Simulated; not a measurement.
The same calculation of HRh, space group Fm-3m as a Python script and as an input file (the Python package of the program (0.2.0)).

Notebook, run cell by cell (the value of a cell's last expression is shown):

**Cell 1**
```python
from pathlib import Path

import dft as az
import numpy as np
import pandas as pd
```

**Cell 2**
```python
vectors = np.array([
    [0.0, 2.01248, 2.01248],
    [2.01248, 0.0, 2.01248],
    [2.01248, 2.01248, 0.0],
])
crystal = (
    az.Lattice.of(vectors)
    .atom("H", (0.5, 0.5, 0.5))
    .atom("Rh", (0.0, 0.0, 0.0))
)

crystal.resolved().tree()["lattice"]
```
Output:
```text
((0.0, 2.01248, 2.01248), (2.01248, 0.0, 2.01248), (2.01248, 2.01248, 0.0))
```

**Cell 3**
```python
points = {"K": (0.375, 0.375, 0.75), "G": (0.0, 0.0, 0.0), "L": (0.5, 0.5, 0.5), "W": (0.5, 0.25, 0.75), "X": (0.5, 0.0, 0.5)}
setup = (
    crystal.calculation()
    .basis(510)
    .functional("pbesol")
    .kpoints(spacing=0.29)
    .occupations("cold", width=0.05)
    .band_structure(list(points.values()), intervals=1)
    .fat_bands()
)
history = []
result = setup.session().plan().execute(on_event=lambda event: history.append(event["data"]["dr2_ev"]) if event["event"] == "scf_iter" else None)
summary = result.report
```

**Cell 4**
```python
summary["free_energy_ev"]
```
Output:
```text
-6354.395756224889
```

**Cell 5**
```python
{key: value for key, value in summary.items() if isinstance(value, (int, float)) and "ev" in key}
```
Output:
```text
{'gap_by_band_count_ev': -1.859968057325549,
 'fermi_energy_ev': 19.56763807866246,
 'harris_foulkes_ev': -6354.395756224752,
 'free_energy_ev': -6354.395756224889,
 'internal_energy_ev': -6354.394944316154,
 'lagrangian_ev': -6354.395756224889,
 'energy_sigma0_ev': -6354.395485588644,
 'lagrangian_sigma0_ev': -6354.395485588644,
 'lagrangian_above_aufbau_ev': -0.0003608568765901054,
 'entropy_ts_ev': 0.0008119087351973987,
 'loop_fermi_energy_ev': 19.56763807866246,
 'occupations_fermi_energy_ev': 19.56763807864603}
```

**Cell 6**
```python
summary["kweights"]
```
Output:
```text
[0.001, 0.008, 0.008, 0.008, 0.008, 0.004, 0.006, 0.024, 0.024, 0.024, 0.024, 0.024, 0.024, 0.024,
 0.012, 0.006, 0.024, 0.024, 0.024, 0.024, 0.024, 0.012, 0.006, 0.024, 0.024, 0.024, 0.012, 0.006,
 0.024, 0.012, 0.003, 0.024, 0.048, 0.048, 0.024, 0.024, 0.048, 0.048, 0.048, 0.024, 0.024, 0.048,
 0.024, 0.012, 0.024, 0.024, 0.012]
```

**Cell 7**
```python
print("density residual by iteration (eV):", " ".join(f"{value:.1e}" for value in history[:40]))
file = Path(result.write_results("results")) / "fatbands.tsv"
names = file.read_text().splitlines()[0].lstrip("# ").split("\t")
table = pd.read_csv(file, sep="\t", comment="#", names=names)
near = table[table.e_minus_ef.abs() < 4]
for ik, label in enumerate(points):
    print(label)
    for _, row in near[near.ik == ik].iterrows():
        main = row[names[4:]].astype(float).nlargest(2)
        print(f"   band {int(row.band):3d} {row.e_minus_ef:7.3f} eV  " + ", ".join(f"{k} {v:.2f}" for k, v in main.items()))
```
Output:
```text
density residual by iteration (eV): 7.3e-03 1.4e-03 7.7e-05 7.9e-06 4.6e-07 4.6e-10
K
   band   6  -2.282 eV  rh1_l2_4D 0.90, rh1_l1_4P 0.00
   band   7  -1.218 eV  rh1_l2_4D 0.99, rh1_l1_4P 0.00
   band   8  -0.014 eV  rh1_l2_4D 1.00, h0_l0_1S 0.00
   band   9   3.928 eV  h0_l0_1S 0.50, rh1_l2_4D 0.33
G
   band   5  -2.839 eV  rh1_l2_4D 1.00, h0_l0_1S 0.00
   band   6  -2.839 eV  rh1_l2_4D 1.00, h0_l0_1S 0.00
   band   7  -2.839 eV  rh1_l2_4D 1.00, h0_l0_1S 0.00
   band   8  -1.308 eV  rh1_l2_4D 1.00, h0_l0_1S 0.00
   band   9  -1.308 eV  rh1_l2_4D 1.00, h0_l0_1S 0.00
L
   band   6  -3.181 eV  rh1_l2_4D 1.00, h0_l0_1S 0.00
   band   7  -3.181 eV  rh1_l2_4D 1.00, h0_l0_1S 0.00
   band   8   0.039 eV  rh1_l2_4D 1.00, h0_l0_1S 0.00
   band   9   0.039 eV  rh1_l2_4D 1.00, h0_l0_1S 0.00
W
   band   5  -3.597 eV  rh1_l2_4D 0.96, rh1_l1_4P 0.00
   band   6  -3.597 eV  rh1_l2_4D 0.96, rh1_l1_4P 0.00
   band   7  -1.710 eV  rh1_l2_4D 0.96, rh1_l0_5S 0.04
   band   8   0.473 eV  rh1_l2_4D 1.00, h0_l0_1S 0.00
X
   band   6  -0.076 eV  rh1_l2_4D 1.00, h0_l0_1S 0.00
   band   7   0.471 eV  rh1_l2_4D 1.00, h0_l0_1S 0.00
   band   8   0.471 eV  rh1_l2_4D 1.00, h0_l0_1S 0.00
   band   9   1.425 eV  rh1_l1_4P 0.00, h0_l0_1S 0.00
```

`input.yaml`:
```yaml
crystal:
  lattice:
    - [0.0, 2.01248, 2.01248]
    - [2.01248, 0.0, 2.01248]
    - [2.01248, 2.01248, 0.0]
  atoms:
    - { symbol: H, position: [0.5, 0.5, 0.5] }
    - { symbol: Rh, position: [0.0, 0.0, 0.0] }
basis:
  ecutwfc: 510.0
kpoints:
  mp_grid:
    kspacing: 0.29
  band_path:
    path:
      - [0.375, 0.375, 0.75]
      - [0.0, 0.0, 0.0]
      - [0.5, 0.5, 0.5]
      - [0.5, 0.25, 0.75]
      - [0.5, 0.0, 0.5]
    npoints: 1
hamiltonian:
  xc: pbesol
scf:
  occupations:
    method: cold
    width: 0.05
output:
  fatbands: true
```

Caveats:
- Total energies depend on the potentials; only differences at equal settings carry meaning. A total without «per atom» is that of the cell as typed.
- The run is spin-unpolarised.
- For a metal this k-point mesh is coarse: on a finer one energies can move by several to tens of meV an atom and pressures by half a GPa or more, differences at one mesh by less.
- The zero of the levels is a convention of the potentials, so an absolute Fermi energy is no work function.
- A gap by band count of zero or less means overlapping bands, a metal.
- The structure comes from a database of computed cells and needn't be a stable or known phase.
- Gaps and levels are Kohn-Sham values on a finite set of k-points, without spin-orbit coupling.
- Energies are less the Fermi level and bands count from 0. Only the largest channels are printed, equivalent atoms hold more, and in degenerate sets the split between sites is arbitrary; shells that the potentials lack have no channel.
- Hardware and time: 1.6 s on 1 thread of Arm Neoverse V2, on a shared host, peak memory 0.37 GiB.

(Lines on the test bed's own set-up are left out of the output.)
